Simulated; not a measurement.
Debugging a convergence test of the plane-wave cutoff of HgTe, space group Cmcm (unnamed code through its Python package).

Typed at the interpreter:
```pycon
>>> import dft as az
>>> xtal = (
...     az.Lattice.of([2.992518, -3.466929, 0.0], [2.992518, 3.466929, 0.0], [0.0, 0.0, 5.798157])
...     .atom("Hg", [0.34305, 0.65695, 0.75])
...     .atom("Hg", [0.65695, 0.34305, 0.25])
...     .atom("Te", [0.784809, 0.215191, 0.75])
...     .atom("Te", [0.215191, 0.784809, 0.25])
... )
>>> xtal.resolved().sites[-1]
Site(symbol='Te', position=(0.215191, 0.784809, 0.25), moment=None, axis=None, held=None, saved=None)
>>> calculation = xtal.calculation()
>>> calculation = calculation.functional("pbesol")
>>> calculation = calculation.kpoints(4, 4, 4)
>>> calculation = calculation.occupations("Fixed")
>>> calculation = calculation.band_table()
>>> rows = []
>>> for value in [250, 300, 350, 400]:
...     r = calculation.basis(value).run(threads=1).report
...     rows.append((value, r["free_energy_ev"] / len(r["lattice"]["sites"]), r["n_iterations"], r["gap_by_band_count_ev"], r["n_pw"]))
...
DeckWarning: basis.ecutwfc = 250 eV is below the records' recommended 420 eV, and the density's cutoff is lower with it unless basis.ecutrho_ratio is high enough to keep the records' density cutoff: compare with a run at a higher cutoff
RunWarning: iter 1: σ=0 fill of 36 bands saw a band overlap (occupied 10.5061 eV > unoccupied 8.3946 eV) — on an unconverged iterate often a transient of an unconverged empty band; one that stands at the close is told there (band_overlap_at_count); if the run fails to converge, the spectrum is likely genuinely [...]
RunWarning: the bands overlap at the fill by count (36 filled at each k-point of a channel): the highest filled level, 10.442395 eV at k-index 11, stands 2.0582 eV over the lowest empty one, 8.384159 eV at k-index 18, so that a fill of the lowest levels lies lower and no gap is reported. A metal, or a carrier in a [...]
DeckWarning: basis.ecutwfc = 300 eV is below the records' recommended 420 eV, and the density's cutoff is lower with it unless basis.ecutrho_ratio is high enough to keep the records' density cutoff: compare with a run at a higher cutoff
DeckWarning: basis.ecutwfc = 350 eV is below the records' recommended 420 eV, and the density's cutoff is lower with it unless basis.ecutrho_ratio is high enough to keep the records' density cutoff: compare with a run at a higher cutoff
DeckWarning: basis.ecutwfc = 400 eV is below the records' recommended 420 eV, and the density's cutoff is lower with it unless basis.ecutrho_ratio is high enough to keep the records' density cutoff: compare with a run at a higher cutoff
>>> print(" cutoff (eV)   F/atom (eV)    iterations  gap by band count (eV)   plane waves")
 cutoff (eV)   F/atom (eV)    iterations  gap by band count (eV)   plane waves
>>> for row in rows:
...     print(f"{str(row[0]):>12s}  {row[1]:12.5f}  {row[2]:12d}  {row[3]:22.3f}  {row[4]:12d}")
...
         250  -10283.59179             7                  -2.058          1077
         300  -10284.61357             6                  -2.072          1445
         350  -10284.69895             6                  -2.079          1767
         400  -10284.70202             6                  -2.080          2209
>>> # differences from the last row
>>> for row in rows[:-1]:
...     shift = 1000 * (row[1] - rows[-1][1])
...     print(f"{row[0]}: {shift:+.2f} meV/atom" + ("  (within 1 meV)" if abs(shift) < 1 else ""))
...
250: +1110.23 meV/atom
300: +88.44 meV/atom
350: +3.06 meV/atom
```

The session ran to its end, but the result can't be trusted. Why?

The fault: fixed occupations, though the bands overlap at this level of theory. The change:

```diff
--- before
+++ after
@@
 calculation = calculation.kpoints(4, 4, 4)
-calculation = calculation.occupations("Fixed")
-calculation = calculation.band_table()
+calculation = calculation.occupations("fermi_dirac", width=0.05)
 
@@
     r = calculation.basis(value).run(threads=1).report
-    rows.append((value, r["free_energy_ev"] / len(r["lattice"]["sites"]), r["n_iterations"], r["gap_by_band_count_ev"], r["n_pw"]))
+    rows.append((value, r["free_energy_ev"] / len(r["lattice"]["sites"]), r["n_iterations"], r["n_pw"]))
 
-print(" cutoff (eV)   F/atom (eV)    iterations  gap by band count (eV)   plane waves")
+print(" cutoff (eV)   F/atom (eV)    iterations   plane waves")
 for row in rows:
-    print(f"{str(row[0]):>12s}  {row[1]:12.5f}  {row[2]:12d}  {row[3]:22.3f}  {row[4]:12d}")
+    print(f"{str(row[0]):>12s}  {row[1]:12.5f}  {row[2]:12d}  {row[3]:12d}")
```

Interactive session:
```pycon
[earlier lines as before]
>>> calculation = calculation.occupations("fermi_dirac", width=0.05)
>>> rows = []
>>> for value in [250, 300, 350, 400]:
...     r = calculation.basis(value).run(threads=1).report
...     rows.append((value, r["free_energy_ev"] / len(r["lattice"]["sites"]), r["n_iterations"], r["n_pw"]))
...
DeckWarning: basis.ecutwfc = 250 eV is below the records' recommended 420 eV, and the density's cutoff is lower with it unless basis.ecutrho_ratio is high enough to keep the records' density cutoff: compare with a run at a higher cutoff
DeckWarning: basis.ecutwfc = 300 eV is below the records' recommended 420 eV, and the density's cutoff is lower with it unless basis.ecutrho_ratio is high enough to keep the records' density cutoff: compare with a run at a higher cutoff
DeckWarning: basis.ecutwfc = 350 eV is below the records' recommended 420 eV, and the density's cutoff is lower with it unless basis.ecutrho_ratio is high enough to keep the records' density cutoff: compare with a run at a higher cutoff
DeckWarning: basis.ecutwfc = 400 eV is below the records' recommended 420 eV, and the density's cutoff is lower with it unless basis.ecutrho_ratio is high enough to keep the records' density cutoff: compare with a run at a higher cutoff
>>> print(" cutoff (eV)   F/atom (eV)    iterations   plane waves")
 cutoff (eV)   F/atom (eV)    iterations   plane waves
>>> for row in rows:
...     print(f"{str(row[0]):>12s}  {row[1]:12.5f}  {row[2]:12d}  {row[3]:12d}")
...
         250  -10283.65499             7          1077
         300  -10284.67706             6          1445
         350  -10284.76270             6          1767
         400  -10284.76579             6          2209
>>> # differences from the last row
>>> for row in rows[:-1]:
...     shift = 1000 * (row[1] - rows[-1][1])
...     print(f"{row[0]}: {shift:+.2f} meV/atom" + ("  (within 1 meV)" if abs(shift) < 1 else ""))
...
250: +1110.79 meV/atom
300: +88.72 meV/atom
350: +3.09 meV/atom
```

For a metal this k-point mesh is coarse: on a finer one energies can move by several to tens of meV an atom and pressures by half a GPa or more, differences at one mesh by less. Spin-orbit coupling, which matters for elements this heavy, is left out. This cell is a computed structure, which may not be the phase found in nature. Warnings are shown shortened and without file and line. Shifts are counted from the last row, which is itself no proven limit. The whole script took 13 s on 1 thread of Arm Neoverse V1 (shared host), peak memory 0.44 GiB.
